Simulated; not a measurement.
Hg₆S₄Br₃Cl: 35Cl nuclear quadrupole resonance

Cell: an entry of the Crystallography Open Database (COD), ions relaxed with PBE at fixed cell.

Space group C2/m (No. 12); a = 17.8240, b = 9.2380, c = 10.2690 Å, β = 115.69°.

| site | Wyckoff | site symmetry | x | y | z |
| --- | --- | --- | --- | --- | --- |
| Hg1 | 8j | 1 | 0.6321 | 0.7333 | 0.5035 |
| Hg5 | 4i | m | 0.7202 | 0.0000 | 0.7903 |
| Hg7 | 4i | m | 0.5748 | 0.0000 | 0.2238 |
| Hg9 | 8j | 1 | 0.4248 | 0.7259 | 0.2003 |
| S13 | 8j | 1 | 0.5695 | 0.7384 | 0.2414 |
| S17 | 8j | 1 | 0.7017 | 0.7384 | 0.7655 |
| Br21 | 4i | m | 0.2515 | 0.0000 | 0.4970 |
| Br23 | 2c | 2/m | 0.0000 | 0.0000 | 0.5000 |
| Br24 | 2d | 2/m | 0.5000 | 0.0000 | 0.5000 |
| Br25 | 4i | m | 0.6256 | 0.0000 | 0.9898 |
| Cl | 4i | m | 0.8830 | 0.0000 | 0.0028 |

One atom of each set is listed; the run and its k-mesh use a cell of 28 atoms with edges of 10.04, 10.04, 10.27 Å.

Computed with an electronic-structure code: DFT, PBE, plane waves and PAW, scalar-relativistic, 420 eV cutoff, Γ-centred 4×4×3 k-points, Fermi–Dirac smearing 0.02 eV.

35Cl: I = 3/2, Q = -81.12 mb (year-2017 value). Static lattice, zero field.

Q: Predict the zero-field 35Cl lines of each site.

A: For I = 3/2 there is one line, ν = (|C_Q|/2)(1 + η²/3)^½.

| site | atoms | V_zz (10²¹ V/m²) | C_Q (MHz) | η | line frequencies (MHz) |
| --- | --- | --- | --- | --- | --- |
| Cl | 2 | -7.74 | 15.2 | 0.48 | 7.87 |

Q: And for ³⁷Cl (I = 3/2, Q = -63.93 mb) on Cl?

A: C_Q scales with Q to 12.0 MHz, with lines at 6.20 MHz.

At Cl V_zz stands upright on the plane through its three neighbours (within 5°).

Without spin–orbit coupling the gradients at and beside Hg can be off by some per cent, at some sites by more.

Run time: the run behind this (28 atoms in its input) took 67 s of wall time on 4 threads of Intel Xeon 6975P-C (Granite Rapids). Launch command: `dft run input.yaml --threads 4 --pin off --max-ram 8192MiB --backend cpu --events-out ev --progress --plain --runs-dir out`. The host was shared, so the time is rough. The program was a development build.
